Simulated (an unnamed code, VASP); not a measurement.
CaO: VASP beside the unnamed code

INCAR

```
SYSTEM = CaO
ALGO     = Normal         ! electronic algorithm
EDIFF    = 1E-7           ! SCF threshold, eV
EDIFFG   = -0.005         ! ionic threshold
ENCUT    = 600            ! plane-wave cutoff, eV
GGA      = CA             ! functional
IBRION   = 2              ! ionic algorithm
ISIF     = 3              ! what is computed and relaxed
ISMEAR   = 0              ! smearing method
LASPH    = .TRUE.         ! aspherical terms in the spheres
LCHARG   = .FALSE.        ! write CHGCAR
LREAL    = .FALSE.        ! projectors in reciprocal space
LWAVE    = .FALSE.        ! write WAVECAR
NELM     = 100            ! most SCF steps
NSW      = 100            ! ionic steps
PREC     = Accurate       ! precision mode
SIGMA    = 0.02           ! smearing width, eV
```

Contents of KPOINTS:

```
k-points
0
G
  8 8 8
  0 0 0
```

Contents of POSCAR:

```
CaO
1.0
    0.0000000000      2.3568261018      2.3568261018
    2.3568261018      0.0000000000      2.3568261018
    2.3568261018      2.3568261018      0.0000000000
Ca O
1 1
Direct
    0.0000000000      0.0000000000      0.0000000000
    0.5000000000      0.5000000000      0.5000000000
```

Input for the unnamed code:

```yaml
crystal:
  lattice:
    - [0.0, 2.3568261008, 2.3568261008]
    - [2.3568261008, 0.0, 2.3568261008]
    - [2.3568261008, 2.3568261008, 0.0]
  atoms:
    - { symbol: Ca, position: [0.0, 0.0, 0.0] }
    - { symbol: O, position: [0.5, 0.5, 0.5] }
basis:
  ecutwfc: 420
kpoints:
  mp_grid: { grid: [8, 8, 8] }
hamiltonian:
  xc: lda
scf:
  occupations: { method: gaussian, width: 0.02 }
output:
  forces: true
  stress: true
  eigenvalues: true
relax:
  adjacent_minimum: "off"
  f_tol: 0.005
  max_steps: 80
  cell: { stress_tol: 0.05 }
```

Alike in both runs: task relaxation of cell and atoms; functional LDA; k mesh 8 × 8 × 8; occupations gaussian, width 0.02 eV; no spin polarisation.

|  | VASP | unnamed code |
| --- | --- | --- |
| version | VASP 6.6.1 | unnamed code |
| potentials or method | VASP PAW LDA potentials, release 64 (Ca_sv, O) | scalar-relativistic, plane waves, PAW |
| plane-wave cutoff (eV) | 600 | 420 |
| valence electrons in the cell | 16 | 16 |

|  | VASP | unnamed code | unnamed code less VASP |
| --- | --- | --- | --- |
| gap on the k mesh at the Fermi level, each at its own relaxed structure (eV) | 3.43 | 3.45 | +0.025 |
| relaxed volume (Å³/atom) | 13.13 | 13.04 | -0.082 |
| relaxed cell length with the largest relative difference (Å) | 3.336 | 3.329 | -0.0069 |

A k mesh can miss the band edges. Expect the measured gap to be larger: semilocal functionals such as LDA lack the derivative discontinuity.

How long it took:

- unnamed code: 1.6 s of wall time on 1 thread of an Intel Xeon 6975P-C (Granite Rapids), started by `dft run input.yaml --threads 1 --pin off --max-ram 3072MiB --backend cpu --events-out ev --progress --plain --runs-dir out`.

Each time is that of a single run on a shared host, so it is rough. The unnamed code's time covers its whole relaxation, of 4 steps. The unnamed code was a development build. These times show the scale of the cost.
